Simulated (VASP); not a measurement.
Ga: equation of state with PBE

Ga:

```
Ga
1.0
    -1.38440    1.38440    2.31122
     1.38440   -1.38440    2.31122
     1.38440    1.38440   -2.31122
Ga
1
Direct
  0.00000 0.00000 0.00000
```

This isn't the form of Ga at room conditions, which is orthorhombic.

| Quantity | Value |
| --- | --- |
| Program | VASP 6.6.1 |
| Task | equation of state |
| Functional | PBE |
| Potentials or basis | VASP PAW PBE potentials, release 64 (Ga_d) |
| Cutoff | 520 eV |
| k mesh | 13 × 13 × 13 |
| Occupations | fermi-dirac, width 0.05 eV |
| Spin | no spin polarisation |

```yaml
Equilibrium_volume: "18.87 Å³/atom (rough: see the caveat)"
Bulk_modulus_at_fixed_shape_and_positions: 48 GPa (rough)
```

Energy against volume, from the lowest point:
```
volume (Å³/atom)  energy (meV/atom)
          16.655              51.33
          17.010              34.56
          17.364              21.60
          17.718              12.03
          18.073               5.48
          18.427               1.58
          18.781               0.00
```

All runs of the series together: 2.7 min on 1 thread of Intel(R) Xeon(R) Platinum 8559C (Emerald Rapids), on a shared host.

Caveat: the minimum lies near or beyond the end of the volumes run; the cell was scaled at fixed shape and fractional positions, which overstates the stiffness of a crystal with free parameters, most of all of layers and chains.
